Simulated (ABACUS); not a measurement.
## NbW under changes of volume

One of the cells (16.911 Å³/atom); the others are scaled copies at fixed shape and fractional positions:

```
W Nb
1.0
     1.61743   -2.27363    0.00000
     1.61743    2.27363    0.00000
     0.00000    0.00000    4.59849
W Nb
1 1
Direct
  0.50000 0.50000 0.50000
  0.00000 0.00000 0.00000
```

The cell comes from a database or a generator and needn't be the stable form of this composition.

```yaml
Program: ABACUS 3.10.1
Functional: PBE
Potentials_or_basis: PseudoDojo NC SR 0.4.1 PBE standard
Cutoff: 1116 eV
Density_cutoff: 4463 eV
Basis: plane waves
k_mesh: 10 × 10 × 6
Occupations: fermi-dirac, width 0.05 eV
Spin: no spin polarisation
```

```csv
volume (Å³/atom),energy over the lowest point (meV/atom),pressure (GPa)
15.896,53.74,17.2
16.234,23.92,11.1
16.572,?,?
16.911,0.00,0.6
17.249,3.57,-3.9
17.587,16.14,-7.9
17.925,36.83,-11.6
```

Q: What does the run at 16.572 Å³/atom give?

A: Energy over the lowest point 6.41 meV/atom; pressure 5.6 GPa.

Worked out: A Birch-Murnaghan fit of order 3 (a polynomial in V^(-2/3)) to the other rows has its minimum at 16.95 Å³/atom with B0 = V·E''(V) = 234 GPa and B' = 4.2 at fixed shape and positions, which overstates the stiffness. It gives 6.42 meV/atom at 16.572 Å³/atom, against the run's 6.41, and -dE/dV = 5.6 GPa, against 5.6.

Energies are extrapolated to zero smearing.

Time and hardware: 7 timed runs behind this (PBE equation of state; inputs of 2 atoms) needed 21 to 48 s of wall time each (median 25 s), on 4 MPI ranks of Intel Xeon Platinum 8375C (Ice Lake). Launch command: `OMP_NUM_THREADS=1 mpirun -np 4 abacus > log`. The hosts were shared with other jobs, which can slow a run.
